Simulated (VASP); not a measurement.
# DFT+U run: no spin polarisation in a magnetic insulator

Each of these inputs has this fault, where another one for the same material works. The last column compares the two results.

| Material | Functional | What happens |
|---|---|---|
| NiO, Fm-3m (no. 225) | PBE+U | energy higher by 1085.0 meV/atom; gap 0.000 in place of 3.469 eV |
| MnSe, F-43m (no. 216) | r2SCAN+U | gap 0.000 in place of 2.834 eV; pressure -11.74 in place of 3.86 GPa |
| MnS, Fm-3m (no. 225) | PBE+U | gap 0.000 in place of 2.131 eV; pressure -16.81 in place of 1.09 GPa |
| CoO, P3m1 (no. 156) | PBEsol+U | gap 0.000 in place of 1.603 eV; pressure -27.28 in place of 0.20 GPa |
| MnF₂, P4_2/mnm (no. 136) | PBE+U | gap 0.000 in place of 3.861 eV; pressure -14.93 in place of -0.02 GPa |

The input for NiO that works:

INCAR:
```
PREC     = Accurate       # precision mode
ENCUT    = 400            # plane-wave cutoff, eV
EDIFF    = 1E-6           # SCF threshold, eV
NELM     = 200            # most SCF steps
ALGO     = Normal         # electronic algorithm
ISMEAR   = 0              # smearing method
SIGMA    = 0.05           # smearing width, eV
LREAL    = False          # projectors in reciprocal space
LASPH    = True           # aspherical terms in the spheres
LMAXMIX  = 4              # l up to which the mixer works
LORBIT   = 11             # projections on sites
LWAVE    = False          # write WAVECAR
LCHARG   = False          # write CHGCAR
GGA      = PE             # functional
ISPIN    = 2              # spin polarisation
MAGMOM   = 2 -2 0 0       # initial moments
ISIF     = 2              # what is computed and relaxed
AMIX     = 0.2          
BMIX     = 1E-4         
AMIX_MAG = 0.8          
BMIX_MAG = 1E-4         
LDAU     = True           # DFT+U
LDAUTYPE = 2            
LDAUL    = 2 -1           # shell
LDAUU    = 6 0            # U, eV
LDAUJ    = 0 0          
LDAUPRINT= 1             
```

KPOINTS:
```
Automatic mesh
0
Gamma
  9 9 5
  0 0 0
```

POSCAR:
```
NiO
1.0
    0.0000000000      2.0859016414      2.0859016414
    2.0859016414      0.0000000000      2.0859016414
    4.1718032828      2.0859016414     -2.0859016414
Ni O
2 2
Direct
    0.0000000000      0.0000000000      0.0000000000
    0.5000000000      0.0000000000      0.5000000000
    0.7500000000      0.5000000000      0.2500000000
    0.2500000000      0.5000000000      0.7500000000
```

Commands:
```
cat potpaw_PBE.64/Ni/POTCAR potpaw_PBE.64/O/POTCAR > POTCAR
mpirun -np 4 vasp_std > vasp.out
```

Changes against the working input:
```
- ISPIN = 2
- MAGMOM = 2 -2 0 0
+ ISPIN = 1
```

The faulty run was also given a lower NELM, to keep it short.

The working inputs serve as the yardstick here. Their own meshes and cutoffs needn't be converged.

Timing: 15 timed runs behind this (inputs of 4 to 6 atoms) took 8.2 s to 79 min of wall time each (median 50 s), on 4 MPI ranks of various AMD EPYC and Intel Xeon processors. Among them: PBEsol+U relaxation (4 atoms), 4.1 min; PBE+U relaxation (3 runs, 4 to 6 atoms), 14 to 79 min each; r2SCAN+U relaxation (4 atoms), 21 min. Each time covers all that its run computed. The hosts were shared with other jobs, which can slow a run.
